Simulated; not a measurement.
Runs of the program on FeNi (Tetrataenite). It takes space group P4/mmm (No. 123, tetragonal). The conventional cell has a = 2.533 Å, b = 2.533 Å, c = 3.582 Å, α = 90.00°, β = 90.00°, γ = 90.00°. Ni (site symmetry 4/mmm) has 8 Fe at 2.53 Å and 4 Ni at 2.53 Å as nearest neighbours. Fe (site symmetry 4/mmm) is surrounded by 8 Ni at 2.53 Å and 4 Fe at 2.53 Å.

```tsv
potentials or basis	cutoff (eV)	basis error allowed	pressure (GPa)	moment (μB)
all-electron LAPW, inner shells corrected to Dirac's equation	298	0.001 eV/atom	-11.6	3.31
all-electron LAPW, scalar-relativistic	298	0.001 eV/atom	-11.6	3.31
all-electron PAW datasets made for the crystal	300	-	-11.6	3.31
all-electron LAPW, non-relativistic	298	0.001 eV/atom	-8.0	(a)
```

Alike in all rows: task band structure; level PBEsol; spin collinear, ferromagnetic start; cell as given; k mesh 10 × 10 × 8; smearing fermi-dirac 0.05 eV.

Task: Estimate the missing entries.

Result: (a) 3.29.

Cost: 4 timed runs behind this (PBEsol band structure; inputs of 2 atoms) took 2.5 to 3.3 min of wall time each, on 2 threads of Intel Xeon at 2.5 GHz (Skylake/Cascade Lake). The hosts were shared with other jobs. The program was a development build.
